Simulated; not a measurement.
TeRh under several functionals and dispersion corrections (calculated)

Starting cell:

```xyz
4
Lattice="3.9900 0.0000 0.0000 -1.9950 3.4554 0.0000 0.0000 0.0000 5.6600" Properties=species:S:1:pos:R:3 pbc="T T T"
Te    0.0000    2.3036    1.4150
Te    1.9950    1.1518    4.2450
Rh    0.0000    0.0000    0.0000
Rh    0.0000    0.0000    2.8300
```

Plane waves and PAW, scalar-relativistic (no spin–orbit coupling), 8×8×4 k-mesh. No spin polarisation. In the setting of the table the starting cell (space group P6_3/mmc) has 3.990 × 3.990 × 5.660 Å, angles 90.0 / 90.0 / 120.0°. Each functional was followed to zero pressure with shape and atoms relaxed, then fitted over four more volumes within ±4 % of it.

Task: What cell, stiffness and gap does each give?

Result: 
```json
{"functional": "RPBE + D4", "V0 (Å³/atom)": "19.19", "cell": "3.959 × 3.959 × 5.659 Å, angles 90.0 / 90.0 / 120.0°", "B0 (GPa)": "149", "B′ from the pressures": "5.1", "gap on the mesh": "zero (metallic on this mesh)", "cutoff (eV)": "420"}
{"functional": "r2SCAN + D3(BJ)-ATM", "V0 (Å³/atom)": "19.75", "cell": "3.993 × 3.993 × 5.718 Å, angles 90.0 / 90.0 / 120.0°", "B0 (GPa)": "140", "B′ from the pressures": "5.2", "gap on the mesh": "zero (metallic on this mesh)", "cutoff (eV)": "500"}
{"functional": "LDA", "V0 (Å³/atom)": "19.07", "cell": "3.971 × 3.971 × 5.588 Å, angles 90.0 / 90.0 / 120.0°", "B0 (GPa)": "152", "B′ from the pressures": "5.7", "gap on the mesh": "zero (metallic on this mesh)", "cutoff (eV)": "420"}
{"functional": "RPBE", "V0 (Å³/atom)": "20.77", "cell": "4.082 × 4.082 × 5.754 Å, angles 90.0 / 90.0 / 120.0°", "B0 (GPa)": "111", "B′ from the pressures": "4.8", "gap on the mesh": "zero (metallic on this mesh)", "cutoff (eV)": "420"}
```

The volumes span 8.9 %, from LDA to RPBE, and the stiffness falls as the cell grows. Adding D4 to RPBE pulls the cell in by 7.6 %. Of 5 runs of this kind 1 is left out: 1 is in doubt (a loose fit, a gap or moment that comes and goes along the fit, no cell at zero pressure, a state that may not be the lowest or a known fault).

Points behind the fit for RPBE:

```csv
V (Å³/atom),E − Emin (meV/atom),P (GPa)
19.928,12.80,5.16
20.343,3.15,2.45
20.758,0.00,0.08
21.173,2.53,-2.04
21.588,10.32,-3.96
```

Run times: 24 of the runs behind this (inputs of 4 atoms) took 2.4 to 13 s of wall time each (median 3.5 s), on 4 threads of Arm Neoverse V2. Among them: RPBE fixed-volume relaxation (6 runs), 2.4 to 3.6 s each; LDA fixed-volume relaxation (6 runs), 2.5 to 3.7 s each. Launch command: `dft run input.yaml --threads 4 --pin off --max-ram 8192MiB --backend cpu --events-out ev --progress --plain --runs-dir out`. This isn't a like-for-like benchmark. The hosts were shared, so the times are rough. The program was a development build.
